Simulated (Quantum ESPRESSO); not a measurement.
B2W under changes of volume

One of the cells (8.030 Å³/atom); the others are scaled copies at fixed shape and fractional positions:

```
W B
1.0
     3.02000    0.00000    0.00000
    -1.51000    2.61540    0.00000
     0.00000    0.00000    3.05000
W B
1 2
Direct
  0.00000 0.00000 0.00000
  0.66667 0.33333 0.50000
  0.33333 0.66667 0.50000
```

```yaml
Program: Quantum ESPRESSO 7.5
Functional: PBE
Potentials_or_basis: SSSP 1.3 efficiency PBE
Cutoff: 748 eV
Density_cutoff: 5987 eV
k_mesh: 10 × 10 × 9
Occupations: fermi-dirac, width 0.05 eV
Spin: no spin polarisation
```

| volume (Å³/atom) | energy over the lowest point (meV/atom) | pressure (GPa) |
| --- | --- | --- |
| 7.548 | 236.44 | 71.0 |
| 7.709 | 171.35 | 58.9 |
| 7.870 | 117.83 | 47.8 |
| 8.030 | 74.85 | 37.8 |
| 8.191 | 41.43 | 28.7 |
| 8.351 | ? | ? |
| 8.512 | 0.00 | 12.9 |

Question: What does the run at 8.351 Å³/atom give?

Answer: Energy over the lowest point 16.75 meV/atom; pressure 20.4 GPa.

Worked out: A Birch-Murnaghan fit of order 3 (a polynomial in V^(-2/3)) to the other rows has no minimum within the range. It gives 16.76 meV/atom at 8.351 Å³/atom, against the run's 16.75, and -dE/dV = 20.6 GPa, against 20.4.

Energies are extrapolated to zero smearing.

Caveats: the cell as given lies far from equilibrium (some runs).

Time and hardware: 7 timed runs behind this (PBE single point; inputs of 3 atoms) took 22 to 23 s of wall time each (median 23 s), on one thread of Arm Neoverse V1. Launch command: `OMP_NUM_THREADS=1 pw.x -in pw.in > pw.out`. The hosts were shared with other jobs.
